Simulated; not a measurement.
A 10-atom cell of Al2O3 (Cmc2_1) from a materials database was relaxed with 3 functionals, cell and atoms free, the symmetry of the start kept (meshes: PBE 6×6×6, r2SCAN 6×6×6, PBEsol 6×6×6). Calculated for a static, non-magnetic cell.

The PBE result:
```cif
data_structure
_symmetry_space_group_name_H-M 'P 1'
_symmetry_Int_Tables_number 1
_cell_length_a 5.6144
_cell_length_b 5.6144
_cell_length_c 4.9888
_cell_angle_alpha 90.000
_cell_angle_beta 90.000
_cell_angle_gamma 59.566
_cell_volume 135.59
loop_
_atom_site_label
_atom_site_type_symbol
_atom_site_fract_x
_atom_site_fract_y
_atom_site_fract_z
_atom_site_occupancy
Al1 Al 0.99131 0.67199 0.93184 1
Al2 Al 0.32801 0.00869 0.93184 1
Al3 Al 0.67199 0.99131 0.43184 1
Al4 Al 0.00869 0.32801 0.43184 1
O1 O 0.78341 0.21659 0.48641 1
O2 O 0.89696 0.65839 0.58882 1
O3 O 0.34161 0.10304 0.58882 1
O4 O 0.65839 0.89696 0.08882 1
O5 O 0.10304 0.34161 0.08882 1
O6 O 0.21659 0.78341 0.98641 1
```

Space group Cmc2_1 (No. 36), orthorhombic; conventional cell a = 9.746 Å, b = 5.578 Å, c = 4.989 Å, 13.56 Å³ an atom. Around Al lie 4 O at 1.69–1.82 Å; around O lie 2 Al at 1.69 Å; around O lie 3 Al at 1.80–1.82 Å.

**Question.** Order the functionals by the relaxed volume, smallest first.
A. PBEsol
B. r2SCAN
C. PBE

**Answer.** B (13.13 Å³/atom), A (13.26 Å³/atom), C (13.56 Å³/atom).

**Question.** How does the cell change with PBEsol?

**Answer.** a = 9.705 Å, b = 5.531 Å, c = 4.941 Å; the volume differs by -2.2 % from PBE's. Around Al lie 4 O at 1.69–1.81 Å; around O lie 2 Al at 1.69 Å; around O lie 3 Al at 1.79–1.81 Å.

**Question.** What lattice does r2SCAN give?

**Answer.** a = 9.669 Å, b = 5.510 Å, c = 4.929 Å; the volume differs by -3.2 % from PBE's. Al has 4 O at 1.68–1.80 Å; O has 2 Al at 1.68 Å; O has 3 Al at 1.79–1.80 Å.

Wall-clock times with 10 atoms in the input: PBE band structure, 13 s; PBEsol relaxation, 44 s; PBE relaxation, 46 s; r2SCAN relaxation, 61 s. They ran on 4 threads of Arm Neoverse V1. Launch command: `dft run input.yaml --threads 4 --pin off --max-ram 6451MiB --backend cpu --events-out ev --progress --plain --runs-dir out`. This isn't a like-for-like benchmark. The hosts were shared with other jobs. The program was a development build.
